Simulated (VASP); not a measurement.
# GaHO2 (Pmn2_1) in VASP: equation of state, part 2 of 2

VASP 6.6.1. Earlier steps stand in the parts before.

### Step 7. Equation of state, PBE, 8.34 Å³/atom (volume scaled by 1.06)

File INCAR:

```
  ALGO = Normal
  EDIFF = 1E-7
  ENCUT = 520
  GGA = PE
  ISIF = 2
  ISMEAR = -1
  LASPH = T
  LCHARG = F
  LREAL = F
  LWAVE = F
  NBANDS = 36
  NELM = 100
  PREC = Accurate
  SIGMA = 0.05
```

File KPOINTS:

```
k-points
0
Gamma
  9 6 6
```

File POSCAR:

```
GaHO2
1.0
    3.0227982842      0.0000000000      0.0000000000
    0.0000000000      4.4185488360      0.0000000000
    0.0000000000      0.0000000000      4.9961736420
Ga O H
2 4 2
Direct
    0.0000000000      0.7752454800      0.0012510600
    0.5000000000      0.2247545200      0.5012510600
    0.5000000000      0.0088000100      0.8502560500
    0.0000000000      0.9911999900      0.3502560500
    0.5000000000      0.4950440100      0.1430453400
    0.0000000000      0.5049559900      0.6430453400
    0.0000000000      0.6949349600      0.5187475500
    0.5000000000      0.3050650400      0.0187475500
```

Potentials or basis: VASP PAW PBE potentials, release 64 (Ga_d, O, H).

The run is started by

```
cat potpaw_PBE.64/Ga_d/POTCAR potpaw_PBE.64/O/POTCAR potpaw_PBE.64/H/POTCAR > POTCAR
mpirun -np 1 vasp_std > vasp.out
```

OUTCAR:

```text
EDIFF = 1E-7
   ENCUT = 520
   GGA = PE
   ISIF = 2
   ISMEAR = -1
   LASPH = T
   LREAL = F
   NELM = 100
   PREC = Accurate

 Found     80 irreducible k-points:

 Following reciprocal coordinates:
            Coordinates               Weight
  0.000000  0.000000  0.000000      1.000000
  0.111111  0.000000  0.000000      2.000000
  0.222222  0.000000  0.000000      2.000000
  0.333333  0.000000  0.000000      2.000000
  0.444444  0.000000  0.000000      2.000000
  0.000000  0.166667  0.000000      2.000000
   k-points           NKPTS =     80   k-points in BZ     NKDIM =     80   number of bands    NBANDS=     36
   number of dos      NEDOS =    301   number of ions     NIONS =      8
   total plane-waves  NPLWV =  34560
   dimension x,y,z NGX =    24 NGY =   36 NGZ =   40
   dimension x,y,z NGXF=    48 NGYF=   72 NGZF=   80
   ions per type =               2   4   2
   NGX,Y,Z   is equivalent  to a cutoff of  13.20, 13.54, 13.31 a.u.
   NGXF,Y,Z  is equivalent  to a cutoff of  26.40, 27.09, 26.62 a.u.
 SYSTEM =  unknown system
   PREC   = accura    normal or accurate (medium, high low for compatibility)
   ISTART =      0    job   : 0-new  1-cont  2-samecut
   ICHARG =      2    charge: 1-file 2-atom 10-const
   ISPIN  =      1    spin polarized calculation?
   LNONCOLLINEAR =      F non collinear calculations
   LSORBIT =      F    spin-orbit coupling
   LASPH  =      T    aspherical Exc in radial PAW
   ENCUT  =  520.0 eV  38.22 Ry    6.18 a.u.   5.62  8.22  9.29*2*pi/ulx,y,z
   NELM   =    100;   NELMIN=  2; NELMDL= -5     # of ELM steps
   EDIFF  = 0.1E-06   stopping-criterion for ELM
   LREAL  =      F    real-space projection
   EDIFFG = 0.1E-05   stopping-criterion for IOM
   NSW    =      0    number of steps for IOM
   IBRION =     -1    ionic relax: 0-MD 1-quasi-New 2-CG
   NFREE  =      0    steps in history (QN), initial steepest desc. (CG)
   ISIF   =      2    stress and relaxation
   ISYM   =      2    0-nonsym 1-usesym 2-fastsym
   POTIM  = 0.5000    time-step for ionic-motion
   TEBEG  =    0.0;   TEEND  =   0.0 temperature during run
   PSTRESS=    0.0 pullay stress
   NELECT =      52.0000    total number of electrons
   NUPDOWN=      -1.0000    fix difference up-down
   EMIN   =  10.00;   EMAX   =-10.00  energy-range for DOS
   EFERMI =   0.00;   METHOD = LEGACY
   ISMEAR =    -1;   SIGMA  =   0.05  broadening in eV -4-tet -1-fermi 0-gaus
   EFERMI_NEDOS =   21; number of points for ismear=-14 and -15
   IALGO  =     38    algorithm
   IMIX   =      4    mixing-type and parameters
     AMIX     =   0.40;   BMIX     =  1.00
     AMIX_MAG =   1.60;   BMIX_MAG =  1.00
  volume/ion in A,a.u.               =       8.34        56.29
  Fermi-wavevector in a.u.,A,eV,Ry     =   1.506493  2.846859 30.878716  2.269522
  Thomas-Fermi vector in A             =   2.617203
   LORBIT       =      0    0 simple, 1 ext, 2 COOP (PROOUT), +10 PAW based schemes
   GGA     = PE    functional components
   LHFCALC =     F    Hartree Fock is set to
   AEXX    =    0.0000 exact exchange contribution
   IVDW    =     0    specifies the selected vdW correction
   LEPSILON=     F    determine dielectric tensor
   LRPA    =     F    only Hartree local field effects (RPA)
 non-spin polarized calculation
  energy-cutoff  :      520.00
  volume of cell :       66.73
 maximum number of plane-waves:      1832
 NGX is ok and might be reduce to    24
   NGX = 11   NGY = 17   NGZ = 19

 number of electron      52.0000013 magnetization

 Free energy of the ion-electron system (eV)
  ---------------------------------------------------
  ext. energy  EPLUGINS =         0.00000000
  ---------------------------------------------------
  free energy    TOTEN  =       -44.60609573 eV

  energy without entropy =      -44.60609573  energy(sigma->0) =      -44.60609573

 E-fermi :   4.0954     XC(G=0): -11.4513

 val. band max:        3.0089381645   @ k =   0.0000   0.0000   0.0000
 cond. band min:       5.8038080875   @ k =   0.0000   0.0000   0.0000
 fundamental gap:      2.7948699230
 Fermi energy:         4.0953930996

 k-point     1 :       0.0000    0.0000    0.0000
  band No.  band energies     occupation
      1     -16.0791      2.00000
      2     -14.8377      2.00000
      3     -13.5361      2.00000
      4     -13.4496      2.00000
      5      -9.6753      2.00000
      6      -9.5007      2.00000
[... 28 lines left out ...]
     35      16.0387      0.00000
     36      16.6045      0.00000

 k-point     2 :       0.1111    0.0000    0.0000
  band No.  band energies     occupation
      1     -15.9972      2.00000
      2     -14.8233      2.00000
      3     -13.5388      2.00000
      4     -13.4465      2.00000
      5      -9.6492      2.00000
      6      -9.4891      2.00000
[... 28 lines left out ...]
     35      15.9587      0.00000
     36      16.5269      0.00000

 k-point     3 :       0.2222    0.0000    0.0000
  band No.  band energies     occupation
      1     -15.7707      2.00000
      2     -14.7994      2.00000
      3     -13.5426      2.00000
      4     -13.4420      2.00000
      5      -9.5813      2.00000
      6      -9.4526      2.00000
[... 28 lines left out ...]
     35      15.7028      0.00000
     36      16.4007      0.00000

 k-point     4 :       0.3333    0.0000    0.0000
  band No.  band energies     occupation
      1     -15.4571      2.00000
      2     -14.8130      2.00000
      3     -13.5370      2.00000
      4     -13.4478      2.00000
      5      -9.5049      2.00000
      6      -9.4195      2.00000
[... 28 lines left out ...]
     35      15.4977      0.00000
     36      16.3170      0.00000

 k-point     5 :       0.4444    0.0000    0.0000
  band No.  band energies     occupation
      1     -15.1445      2.00000
      2     -14.9189      2.00000
      3     -13.5123      2.00000
      4     -13.4750      2.00000
      5      -9.4447      2.00000
      6      -9.4131      2.00000
[... 28 lines left out ...]
     35      15.3387      0.00000
     36      16.0351      0.00000

 k-point     6 :       0.0000    0.1667    0.0000
  band No.  band energies     occupation
      1     -15.9820      2.00000
      2     -14.8181      2.00000
      3     -13.7154      2.00000
      4     -13.4756      2.00000
      5      -9.6271      2.00000
      6      -9.4833      2.00000
[... 28 lines left out ...]
     35      15.9089      0.00000
     36      16.6268      0.00000

 [... further k-points ...]
[... 5 lines left out ...]
  --------------------------------------------------------------------------------------
  -------------------------------------------------------------------------------------
  Total       -1.0054862     -1.7191637     -0.9914210      0.0000000      0.0000000      0.0000000
  in kB      -24.1412821    -41.2763670    -23.8035840      0.0000000      0.0000000      0.0000000
  external PRESSURE =     -29.7404110 kB  Pullay stress =       0.0000000 kB

 VOLUME and BASIS-vectors are now :
 -----------------------------------------------------------------------------
  energy-cutoff  :      520.00
  volume of cell :       66.73
      direct lattice vectors                 reciprocal lattice vectors
     3.022798284  0.000000000  0.000000000     0.330819296  0.000000000  0.000000000
     0.000000000  4.418548836  0.000000000     0.000000000  0.226318648  0.000000000
     0.000000000  0.000000000  4.996173642     0.000000000  0.000000000  0.200153172

 POSITION                                       TOTAL-FORCE (eV/Angst)
 -----------------------------------------------------------------------------------
      0.00000      3.42546      0.00625         0.000000      0.127882     -0.000532
      1.51140      0.99309      2.50434         0.000000     -0.127882     -0.000532
      1.51140      0.03888      4.24803         0.000000     -0.003745      0.129412
      0.00000      4.37967      1.74994         0.000000      0.003745      0.129412
      1.51140      2.18738      0.71468         0.000000     -0.165488     -0.264571
      0.00000      2.23117      3.21277         0.000000      0.165488     -0.264571
      0.00000      3.07060      2.59175         0.000000     -0.205757      0.135691
      1.51140      1.34794      0.09367         0.000000      0.205757      0.135691
 -----------------------------------------------------------------------------------
    total drift:                                0.000000      0.000000      0.000096

  FREE ENERGIE OF THE ION-ELECTRON SYSTEM (eV)
  ---------------------------------------------------
  free  energy   TOTEN  =       -44.6060957279 eV

  energy  without entropy=      -44.6060957279  energy(sigma->0) =      -44.60609573
```

Run time: 78 s. Hardware: 1 thread of Intel Xeon 6975P-C (Granite Rapids), shared host; peak memory 0.28 GiB.

What came out:

```yaml
Free_energy: -44.6061 eV
Pressure: -3.0 GPa
Largest_force: 0.312 eV/Å
Band_gap_on_the_k_mesh: 2.79 eV, direct
```

### Step 8. Equation of state, PBE

This step only gathers the single runs of the series.

What came out:

```yaml
Equilibrium_volume: 8.22 Å³/atom
Bulk_modulus_at_fixed_shape_and_positions: 187 GPa
Pressure_derivative_of_the_bulk_modulus: 4.3
```

Energy against volume, from the lowest point:
```csv
volume (Å³/atom),energy (meV/atom)
7.397,57.61
7.554,36.24
7.712,20.30
7.869,9.26
8.027,2.64
8.184,0.00
8.341,0.95
```

Caveat: the cell was scaled at fixed shape and fractional positions, which overstates the stiffness of a crystal with free parameters, most of all of layers and chains.
